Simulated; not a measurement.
As2Te3 in 9 trial structures

As2Te3 was placed in 9 structures, taken from a database of computed structures, borrowed from other compounds or built from prototypes, and relaxed with PBEsol and then r2SCAN+rVV10, symmetry kept. Energies are static, from a final single point; gaps are the least over its mesh and special points. Computed values for non-magnetic cells; some structures come from databases, others from prototypes and may be hypothetical.

```json
{"start": "Ca3N2 type (No. 167)", "ends in": "R-3c", "volume (Å³/atom)": "29.75", "energy, r2SCAN+rVV10 (meV/atom)": "154", "gap, r2SCAN+rVV10 (eV)": "metal", "shaken (PBEsol)": "not tested"}
{"start": "V3B2 type (No. 127)", "ends in": "P4/mbm", "volume (Å³/atom)": "28.13", "energy, r2SCAN+rVV10 (meV/atom)": "220", "gap, r2SCAN+rVV10 (eV)": "metal", "shaken (PBEsol)": "not tested"}
{"start": "database cell C2/m (10 atoms)", "ends in": "C2/m", "volume (Å³/atom)": "29.19", "energy, r2SCAN+rVV10 (meV/atom)": "0", "gap, r2SCAN+rVV10 (eV)": "unsettled", "shaken (PBEsol)": "not tested"}
{"start": "Mg3Sb2 type (No. 164)", "ends in": "P-3m1", "volume (Å³/atom)": "28.58", "energy, r2SCAN+rVV10 (meV/atom)": "18", "gap, r2SCAN+rVV10 (eV)": "0.42", "shaken (PBEsol)": "returns (10 atoms)"}
{"start": "Sn3Pt2 type (No. 194)", "ends in": "P6_3/mmc", "volume (Å³/atom)": "28.77", "energy, r2SCAN+rVV10 (meV/atom)": "34", "gap, r2SCAN+rVV10 (eV)": "0.45", "shaken (PBEsol)": "not tested"}
{"start": "tetradymite", "ends in": "R-3m", "volume (Å³/atom)": "28.21", "energy, r2SCAN+rVV10 (meV/atom)": "18", "gap, r2SCAN+rVV10 (eV)": "0.40", "shaken (PBEsol)": "returns (10 atoms)"}
{"start": "Fe3Sn2 type (No. 166)", "ends in": "R-3m", "volume (Å³/atom)": "35.40", "energy, r2SCAN+rVV10 (meV/atom)": "283", "gap, r2SCAN+rVV10 (eV)": "metal", "shaken (PBEsol)": "not tested"}
{"start": "Al3Ru2 type (No. 139)", "ends in": "I4/mmm", "volume (Å³/atom)": "27.09", "energy, r2SCAN+rVV10 (meV/atom)": "371", "gap, r2SCAN+rVV10 (eV)": "metal", "shaken (PBEsol)": "not tested"}
{"start": "Eu3Ga2 type (No. 15)", "ends in": "C2/c", "volume (Å³/atom)": "30.98", "energy, r2SCAN+rVV10 (meV/atom)": "224", "gap, r2SCAN+rVV10 (eV)": "metal", "shaken (PBEsol)": "not tested"}
```
Energies count from the lowest cell; the last column tells what a randomly displaced small cell does when relaxed without symmetry, which tests only the distortions that fit it.

Of the symmetric cells the lowest is the one started from database cell C2/m (10 atoms), which ends in C2/m (No. 12), 18 meV an atom below the next (tetradymite). Other structures, not tried here, could lie lower.

The cells in order of energy (the first three):
- database cell C2/m (10 atoms): C2/m, 29.19 Å³ an atom. Te is surrounded by 3 As at 2.74–2.98 Å; Te is surrounded by 3 As at 2.64–2.94 Å; Te is surrounded by 3 As at 2.76–2.83 Å; As is surrounded by 3 Te at 2.64–2.74 Å; As is surrounded by 6 Te at 2.76–2.98 Å.
- tetradymite: R-3m, 28.21 Å³ an atom. Around As lie 6 Te at 2.83–2.97 Å; around Te lie 3 As at 2.83 Å; around Te lie 6 As at 2.97 Å.
- Mg3Sb2 type (No. 164): P-3m1, 28.58 Å³ an atom. Around Te lie 6 As at 2.97 Å; around Te lie 3 As at 2.83 Å; around As lie 6 Te at 2.83–2.97 Å.

The lowest symmetric cell:
```xyz
10
Lattice="7.2992 -2.0120 -0.0385 7.2992 2.0120 -0.0385 -0.7919 0.0000 9.9432" Properties=species:S:1:pos:R:3 pbc="T T T"
Te    0.2783    0.0000    2.8607
Te   13.5281    0.0000    7.0054
Te   11.1025    0.0000    3.2871
Te    2.7040    0.0000    6.5790
Te    5.4041    0.0000    0.2919
Te    8.4023    0.0000    9.5743
As    8.6709    0.0000    4.3226
As    5.1356    0.0000    5.5436
As    2.8761    0.0000    1.3930
As   10.9303    0.0000    8.4732
```

No spin-orbit coupling is included; it can move band edges with weight on the heavy atoms by tenths of an eV.

Wall time of the runs with 5 to 10 atoms in the input: r2SCAN+rVV10 single point (9 runs), 28 to 91 s each on 2 to 4 threads; PBEsol relaxation (11 runs), 25 s to 9.3 min each on 2 to 4 threads, plus one NVIDIA H100 GPU for one of the runs; r2SCAN+rVV10 relaxation (9 runs), 81 s to 5.2 min each on 2 to 4 threads. They ran on 2 to 4 threads of various AMD EPYC, Arm Neoverse and Intel Xeon processors, plus one NVIDIA H100 GPU for one of the runs. Launch command of the longest: `dft run input.yaml --threads 2 --pin off --max-ram 2211MiB --backend cpu --events-out ev --progress --plain --runs-dir out`. Each time covers all that its run computed. The hosts were shared, and the program was a development build.
